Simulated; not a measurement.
# HfS3 (P2_1/m): notebook

One crystal, HfS3, is run at these levels: PBEsol, LDA; tasks: band structure, single point, equation of state.

All numbers are computed with an electronic-structure code; they aren't measurements. Logs are shortened: lines on timing, memory, paths and dates and some standing lists are left out, and cuts for length are marked.

**The experiment to reproduce.**

“Insulator-to-superconductor transition in quasi-one-dimensional HfS3 under pressure”, 2021, arxiv:2111.02060 reports, for a bulk crystal of HfS3: band gap 2.45 eV (optical).

The runs below are set against these values where they give the same quantity.

**1. Starting point**

It takes space group P2_1/m (No. 11, monoclinic). Conventional cell: a = 5.134 Å, b = 3.599 Å, c = 9.169 Å, α = 90.00°, β = 97.56°, γ = 90.00°. Around Hf (site symmetry m) lie 8 S at 2.58 to 2.72 Å. Around S (site symmetry m) lie 1 S at 2.07 Å. S (site symmetry m) is surrounded by 4 Hf at 2.58 to 2.72 Å. S (site symmetry m) has 1 S at 2.07 Å as nearest neighbours.

The cell is a database's computed one.

**2. Band structure, PBEsol**

input.yaml

```yaml
crystal:
  lattice:
    - [5.1340115123, 0.0, 0.0]
    - [0.0, 3.59888445, 0.0]
    - [-1.205881944, 0.0, 9.0894540011]
  atoms:
    - { symbol: Hf, position: [0.71441515, 0.25, 0.34864046] }
    - { symbol: Hf, position: [0.28558485, 0.75, 0.65135954] }
    - { symbol: S, position: [0.47284278, 0.75, 0.17804855] }
    - { symbol: S, position: [0.52715722, 0.25, 0.82195145] }
    - { symbol: S, position: [0.76229764, 0.75, 0.55190101] }
    - { symbol: S, position: [0.23770236, 0.25, 0.44809899] }
    - { symbol: S, position: [0.12427096, 0.25, 0.82181522] }
    - { symbol: S, position: [0.87572904, 0.75, 0.17818478] }
hamiltonian:
  xc: pbesol
  pseudopotentials: { kind: paw }
kpoints:
  mp_grid: { grid: [5, 7, 3] }
  band_path:
    path:
      - [[0.0, 0.0, 0.0], [0.0, 0.0, 0.5], [-0.4713328177, 0.0, 0.6107071406], [-0.5, 0.0, 0.5], [-0.5, 0.5, 0.5], [-0.5286671823, 0.5, 0.3892928594], [-0.5, 0.5, 0.0], [-0.5, 0.0, 0.0], [-0.5286671823, 0.0, 0.3892928594]]
      - [[-0.4713328177, 0.5, 0.6107071406], [0.0, 0.5, 0.5], [0.0, 0.5, 0.0]]
      - [[0.0, 0.0, 0.5], [0.0, 0.5, 0.5]]
    npoints: 10
scf:
  occupations: { method: fermi_dirac, width: 0.05 }
  n_extra_bands: 20
output:
  forces: true
  stress: true
  eigenvalues: true
  fatbands: true
```

Potentials or basis: built-in PAW.

Started as:

```sh
dft run input.yaml --threads 4 --pin off --max-ram 11264MiB --backend cpu --events-out ev --progress --plain --runs-dir out
```

Output:

```text
Warning: RAYON_NUM_THREADS=4 ignored (pool sized by the plan → 4); use --threads N
scf.n_extra_bands = 20 over 44 filled bands (N_el = 88.0): the run solves 64 bands
Engine: dft, aarch64-unknown-linux-gnu
Pseudopotentials: kind: paw
Pseudopotential: Hf, paw, valence charge 26, recommended cutoff 420 eV (normal), Hf.paw
Pseudopotential: S, paw, valence charge 6, recommended cutoff 420 eV (normal), S.paw
Functional definition: PBEsol
  exchange = pbesol_x
  correlation = pbesol_c
Crystal: 8 atoms, lattice volume = 167.943 Å³
Basis set: ecut = 420 eV, 3297 PW (Γ), exchange–correlation on 72×50×128 points (8 copies of the dense FFT grid, shifted against one another)
Bands: 64, of which v1, the nominal top of the filled ones, is band 44 counted from 1 (43 counted from 0)
Symmetry: 4 space group operations
Space group: P21/m (ITA 11), of the structure as read, at distance tolerance 5.5e-5 Å
k-points: 32 of 105
Non-local potential: Hf, projectors of the file, l = 0: 3, l = 1: 2, l = 2: 2, l = 3: 3
Non-local potential: S, projectors of the file, l = 0: 2, l = 1: 2, l = 2: 2
PAW form: soft (Blöchl's): semilocal exchange-correlation on the pseudo side does not see the compensation charge
PAW frozen core: Hf, regenerated for the run's functional, and the local potential with it (the file was generated under x = pbe(κ = 0.804, μ = 0.2195149727645171), c = pbe(β = 0.06672455060314922))
PAW frozen core: S, regenerated for the run's functional, and the local potential with it (the file was generated under x = pbe(κ = 0.804, μ = 0.2195149727645171), c = pbe(β = 0.06672455060314922))
PAW one-centre angular grid: Hf, 590 points (default); XC on 64 Gauss nodes
PAW one-centre angular grid: S, 110 points (default); XC on 64 Gauss nodes
Initial density: superposition of atomic densities (neutral atoms: chi_scale 0, normalization atom), corrected by the library's trained network
Initial wavefunctions: pseudopotential atomic-orbital guess
Functional: x = pbesol(κ = 0.804, μ = 0.12345679012345678), c = pbesol(β = 0.046)
SCF iter   1: F=—  HF=-36515.413824 eV  |F-HF|=—  |Δ(HF+E_count)|=         —  Δρ=6.16e-3  dr2=1.43e-1  ethr=1.77e-3  ⟨swp⟩=6.0  Hψ=8376  notcnv=0  defer=96
preconditioner: auto → Resta (q_TF=auto, 2.450 Å⁻¹)  ε∞=4.3  [insulator: Δε(μ)=0.921 eV  Ē_g=13.476 eV  σ=0.050 eV  W_gap=1.00  n_scr=40 (ndim 8)  ℏωp=24.3 eV  f_vac=0.067  D(μ)=0.00/eV (n_scr^D=0)  ε∞_Penn≈4.3]
SCF iter   2: F=—  HF=-36515.391293 eV  |F-HF|=—  |Δ(HF+E_count)|=   2.25e-2  Δρ=2.25e-3  dr2=6.91e-3  ethr=1.63e-4  ⟨swp⟩=2.0  Hψ=2625  notcnv=0  defer=384
SCF iter   3: F=—  HF=-36515.392008 eV  |F-HF|=—  |Δ(HF+E_count)|=   7.15e-4  Δρ=1.07e-3  dr2=1.71e-3  ethr=7.85e-6  ⟨swp⟩=2.1  Hψ=2735  notcnv=0  defer=384
SCF iter   4: F=—  HF=-36515.392402 eV  |F-HF|=—  |Δ(HF+E_count)|=   3.94e-4  Δρ=4.03e-4  dr2=3.19e-4  ethr=1.95e-6  ⟨swp⟩=2.0  Hψ=3069  notcnv=0  defer=384
SCF iter   5: F=—  HF=-36515.392315 eV  |F-HF|=—  |Δ(HF+E_count)|=   8.78e-5  Δρ=1.24e-4  dr2=2.80e-5  ethr=3.62e-7  ⟨swp⟩=2.0  Hψ=3070  notcnv=0  defer=384
SCF iter   6: F=—  HF=-36515.392229 eV  |F-HF|=—  |Δ(HF+E_count)|=   8.51e-5  Δρ=3.92e-5  dr2=3.29e-6  ethr=3.18e-8  ⟨swp⟩=2.0  Hψ=2728  notcnv=0  defer=384
SCF iter   7: F=—  HF=-36515.392231 eV  |F-HF|=—  |Δ(HF+E_count)|=   1.87e-6  Δρ=8.93e-6  dr2=2.36e-7  ethr=3.73e-9  ⟨swp⟩=2.0  Hψ=2681  notcnv=0  defer=384
SCF iter   8: F=-36515.392231 eV  HF=-36515.392231 eV  |F-HF|=7.95e-9  |Δ(HF+E_count)|=   1.60e-7  Δρ=2.96e-6  dr2=2.47e-8  ethr=1.14e-10  ⟨swp⟩=11.4  Hψ=9836  notcnv=0
SCF 1 converged in 8 iterations: F = -36515.392231 eV  dr2 = 2.47e-8
NSCF: frozen V_eff on 113 k-points
SCF converged after 8 iterations
Free energy (F): -36515.392231 eV
Harris-Foulkes:  -36515.392231 eV  (|F-HF|=7.95e-9)
Internal energy: -36515.392228 eV  (E = F + TS)
E sigma→0 (E₀):  -36515.392230 eV
Entropy (-TS):   -0.000004 eV (-0.000 meV/atom)
Fermi energy:    9.216273 eV
--- Per-component energies (eV) ---
  E_band       = -407.873676
  E_kinetic    = 1483.662073
  E_local      = -18187.075738  (includes V_loc(G=0)·N_el)
  E_nonlocal   = -2304.489125
  E_hartree    = 8419.459960
  E_xc         = -1171.523631
  E_vxc        = -1055.531629  (∫ρ·V_xc dr)
  E_paw        = -17116.578272  (= ΣΔE_a)
  E_vpaw       = 2816.641528  (= ΣTr[D̂ρ^β])
  E_aug_tail   = 0.000007  (compensation charges beyond the density's cutoff)
  E_ewald      = -7641.721380
  E_core_change = 2.873879  (= ΣΔE_core)
  E_smearing   = -0.000004  (= −TS)
  E_closure    = -0.000000  (closes the sum)
  Σ components = -36515.392231   (vs F -36515.392231, Δ=0.00e0)
--- Forces (eV/Å), atoms counted from 1 ---
  atom   1  Hf     0.00264191     0.00000000     0.06106410
  atom   2  Hf    -0.00264191    -0.00000000    -0.06106410
  atom   3  S     -0.32563631    -0.00000000     0.08815941
  atom   4  S      0.32563631     0.00000000    -0.08815941
  atom   5  S     -0.00486423     0.00000000     0.07571330
  atom   6  S      0.00486423    -0.00000000    -0.07571330
  atom   7  S     -0.32801445    -0.00000000    -0.10209857
  atom   8  S      0.32801445     0.00000000     0.10209857
  max |Σ_I F_I| component: 5.55e-17 eV/Å
--- Stress (GPa, compression-positive) ---
       -1.285979       0.000000       0.020519
        0.000000      -1.942936      -0.000000
        0.020519      -0.000000      -1.349690
  P = ⅓ Tr σ = -1.5262 GPa (-15.262 kbar)
--- Band table (eV; the first three rows and the last of 32) ---
  k-point 0: bands = ["-52.9513", "-52.9505", "-21.7340", "-21.7063", "-21.6138", "-21.6065", "-21.5424", "-21.5229", "-6.5210", "-6.2654", "-4.0167", "-3.0809", "-2.9500", "-2.9480", "-2.9379", "-2.9223", "-2.9137", "-2.9111", "-2.9076", "-2.9072", "-2.9009", "-2.8970", "-2.8943", "-2.8759", "-2.8744", "-2.5005", "-1.3613", "-1.3452", "2.8217", "3.1109", "3.7406", "4.1099", "4.2263", "5.1405", "5.2772", "6.2578", "6.6454", "7.5883", "8.0457", "8.2153", "8.2518", "8.3881", "8.5561", "8.6776", "9.7504", "10.4140", "12.4047", "12.4830", "12.6691", "12.9710", "13.1610", "13.3328", "13.3504", "13.5002", "14.0363", "14.3685", "14.4127", "14.4680", "15.0311", "15.8293", "16.5583", "16.6191", "17.5791", "17.8183"]
  k-point 1: bands = ["-52.9513", "-52.9505", "-21.7340", "-21.7063", "-21.6138", "-21.6065", "-21.5424", "-21.5229", "-6.4629", "-6.3341", "-4.0007", "-3.0814", "-2.9500", "-2.9481", "-2.9388", "-2.9188", "-2.9138", "-2.9111", "-2.9077", "-2.9071", "-2.9009", "-2.8970", "-2.8938", "-2.8759", "-2.8744", "-2.5011", "-1.3640", "-1.3425", "2.8944", "3.1101", "3.2794", "4.1133", "4.7453", "5.1578", "5.2504", "6.3758", "6.6749", "7.2737", "7.9653", "8.2580", "8.2991", "8.3807", "8.5219", "8.6560", "9.6921", "10.4740", "12.3879", "12.4942", "12.7229", "12.8731", "13.2079", "13.2247", "13.3314", "13.6737", "14.3115", "14.3343", "14.3987", "14.5177", "14.8959", "15.8726", "16.5256", "17.1044", "17.4962", "17.7976"]
  k-point 2: bands = ["-52.9505", "-52.9498", "-21.7267", "-21.7032", "-21.6438", "-21.6389", "-21.5383", "-21.5208", "-6.4206", "-6.2051", "-3.9491", "-3.0794", "-2.9480", "-2.9467", "-2.9377", "-2.9252", "-2.9163", "-2.9142", "-2.9106", "-2.9096", "-2.8962", "-2.8945", "-2.8932", "-2.8771", "-2.8769", "-2.4969", "-1.3134", "-1.2990", "2.9520", "3.0806", "3.8960", "4.2186", "4.2611", "4.9250", "5.1483", "6.0528", "6.1786", "7.5435", "7.7285", "7.7422", "7.9674", "8.0355", "8.2262", "8.4018", "10.4774", "10.9834", "12.4296", "12.6535", "12.8062", "12.8978", "12.9460", "12.9554", "13.4815", "13.7566", "14.4490", "14.6798", "14.7213", "14.9526", "15.7803", "16.5551", "16.6753", "16.8583", "17.1647", "17.3343"]
  k-point 31: bands = ["-52.9472", "-52.9471", "-21.7697", "-21.7689", "-21.6904", "-21.6881", "-21.5209", "-21.5195", "-5.8793", "-5.8512", "-3.1885", "-3.1297", "-2.9506", "-2.9499", "-2.9438", "-2.9437", "-2.9279", "-2.9269", "-2.9078", "-2.9078", "-2.8952", "-2.8931", "-2.8821", "-2.8820", "-2.7543", "-2.6763", "-1.8350", "-1.8151", "3.1828", "3.3490", "4.5536", "4.6307", "5.2040", "5.3080", "5.3326", "5.4447", "5.5805", "5.6936", "6.7411", "6.8535", "7.0425", "7.2587", "7.6555", "7.7020", "10.7064", "10.8007", "11.9643", "12.2924", "12.4861", "12.6375", "12.9718", "13.3174", "13.7666", "13.8379", "14.6766", "14.9013", "15.2819", "15.7135", "16.3642", "16.6413", "17.2126", "17.5508", "18.0290", "18.4377"]
```

Run time: 24 s. Hardware: 4 threads of Arm Neoverse V1, shared host; peak memory 0.87 GiB.

What came out:

```
Free energy             : -36515.3922 eV
Pressure                : -1.5 GPa
Largest force           : 0.344 eV/Å
Band gap on the k mesh  : 1.00 eV, indirect (least direct gap 1.04 eV)
Band gap along the path : 1.00 eV, indirect (least direct gap 1.03 eV)
```

Forces in eV/Å, atoms in the order of the input:
```
Hf   0.003  0.000  0.061
Hf  -0.003  0.000 -0.061
S   -0.326  0.000  0.088
S    0.326  0.000 -0.088
S   -0.005  0.000  0.076
S    0.005  0.000 -0.076
S   -0.328  0.000 -0.102
S    0.328  0.000  0.102
```

Levels at the corners of the path, in eV from the valence-band top:
| point | band 40 | band 41 | band 42 | band 43 | band 44 | band 45 | band 46 | band 47 | band 48 | band 49 |
| --- | --- | --- | --- | --- | --- | --- | --- | --- | --- | --- |
| Γ | -0.46 | -0.43 | -0.29 | -0.12 | 0.00 | 1.07 | 1.74 | 3.73 | 3.81 | 3.99 |
| Y | -0.42 | -0.37 | -0.30 | -0.17 | -0.03 | 1.00 | 1.81 | 3.70 | 3.82 | 4.11 |
| H | -1.59 | -1.01 | -0.48 | -0.24 | -0.21 | 1.45 | 1.57 | 1.80 | 1.90 | 3.01 |
| C | -1.62 | -1.03 | -0.56 | -0.25 | -0.22 | 1.42 | 1.60 | 1.80 | 1.86 | 3.05 |
| E | -1.94 | -1.56 | -1.56 | -1.09 | -1.09 | 1.79 | 1.79 | 3.59 | 3.59 | 3.92 |
| M1 | -1.93 | -1.56 | -1.56 | -1.08 | -1.08 | 1.81 | 1.81 | 3.54 | 3.54 | 3.92 |
| A | -1.87 | -1.63 | -1.63 | -0.99 | -0.99 | 1.78 | 1.78 | 3.51 | 3.51 | 3.81 |
| X | -1.66 | -0.62 | -0.23 | -0.20 | -0.16 | 1.42 | 1.60 | 1.78 | 1.84 | 3.01 |
| H1 | -1.59 | -1.01 | -0.48 | -0.24 | -0.21 | 1.45 | 1.57 | 1.80 | 1.90 | 3.01 |
| M | -1.93 | -1.56 | -1.56 | -1.08 | -1.08 | 1.81 | 1.81 | 3.54 | 3.54 | 3.92 |
| D | -1.96 | -1.91 | -1.91 | -0.80 | -0.80 | 3.60 | 3.60 | 4.03 | 4.03 | 4.31 |
| Z | -1.93 | -1.85 | -1.85 | -0.81 | -0.81 | 3.58 | 3.58 | 4.00 | 4.00 | 4.31 |
| Y | -0.42 | -0.37 | -0.30 | -0.17 | -0.03 | 1.00 | 1.81 | 3.70 | 3.82 | 4.11 |
| D | -1.96 | -1.91 | -1.91 | -0.80 | -0.80 | 3.60 | 3.60 | 4.03 | 4.03 | 4.31 |

Caveat: spin-orbit coupling is left out, which moves the levels of the heavy elements; this functional lacks dispersion, which binds the layers, so the pressure and a relaxed spacing across them are unreliable; the PAW data sets come from PBE, with cores solved anew for the run's functional, which leaves a small shift of forces and pressure.

[end of part 1 of 2]
